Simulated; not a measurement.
SiO2:

```xyz
12
Lattice="-5.1085 3.9790 2.4783 5.1085 -3.9790 2.4783 5.1085 3.9790 -2.4783" Properties=species:S:1:pos:R:3 pbc="T T T"
Si    4.0681   -2.8378    2.4783
Si    1.0404    6.8167    0.0000
Si    6.1489    1.1412    0.0000
Si   -1.0404    2.8378    2.4783
O     0.0000    0.0000    4.4891
O     0.0000    3.9790    2.0108
O     7.6628    0.6006   -0.2060
O    -2.5543    3.3784    2.2722
O     4.2980   -1.5167    1.5624
O     5.9190    1.5167    1.5624
O     5.9190    2.4623   -0.9158
O    -0.8105    1.5167    1.5624
```

```yaml
Program: an electronic-structure code
Task: relaxation of cell and atoms
Functional: PBE
Dispersion: D3(BJ)
Potentials_or_basis: built-in PAW
Cutoff: "420 eV (not typed: the program's choice for these potentials)"
k_mesh: 6 × 6 × 6
Occupations: fermi-dirac, width 0.05 eV
Spin: no spin polarisation
```

At the start: volume 16.79 Å³/atom.

Question: How do energy, volume and symmetry change on relaxing?

Answer: It ends after 14 steps and the volume is 17.73 Å³/atom (+5.6 %); space group Ima2 (No. 46, to 0.05 Å).

The path:
| step | energy change (eV) | largest force (eV/Å) | volume (Å³) |
| --- | --- | --- | --- |
| 1 | 0.0000 | 0.3981 | 201.50 |
| 2 | -0.0182 | 0.2609 | 203.29 |
| 3 | -0.0313 | 0.1206 | 206.52 |
| 4 | -0.0350 | 0.0200 | 208.41 |
| 5 | -0.0336 | 0.0214 | 209.19 |
| 6 | -0.0334 | 0.0069 | 209.28 |
| 7 | -0.0650 | 0.0072 | 209.28 |
| 8 | -0.0639 | 0.0053 | 211.35 |
| 9 | -0.0624 | 0.0034 | 211.99 |
| 10 | -0.0718 | 0.0037 | 211.99 |
| 11 | -0.0704 | 0.0078 | 212.74 |
| 12 | -0.0701 | 0.0286 | 212.87 |
| 13 | -0.0704 | 0.0006 | 212.79 |
| 14 | -0.0729 | 0.0009 | 212.79 |

Final structure:
```
CELL_PARAMETERS angstrom
-5.01388 4.19964 2.52638
5.01388 -4.19964 2.52638
5.01388 4.19964 -2.52638
ATOMIC_POSITIONS crystal
Si 0.14692 0.90368 0.05119
Si 0.85249 0.09573 0.94881
Si 0.14692 0.59573 0.74324
Si 0.85249 0.40368 0.25676
O 0.92404 0.92404 0.00000
O 0.92404 0.42404 0.50000
O 0.05566 0.71723 0.83842
O 0.87881 0.21723 0.16158
O 0.09828 0.73531 0.22970
O 0.50561 0.86858 0.77030
O 0.09828 0.36858 0.86297
O 0.50561 0.23531 0.13703
```

Caveat: the plane-wave basis is chosen anew once the cell has moved, so the energies of steps on either side of that aren't comparable; the pressure holds a Pulay correction of +0.4 GPa for the finite cutoff.

Cost: the PBE+D3(BJ) cell relaxation behind this (12 atoms in its input) took 48 s of wall time on 4 threads of AMD EPYC 9R45 (Zen 5), with a peak memory of 0.81 GiB. The command was `dft run input.yaml --threads 4 --pin off --max-ram 11264MiB --backend cpu --events-out ev --progress --plain --runs-dir out`. The host was shared, so the time is rough. The program was a development build.
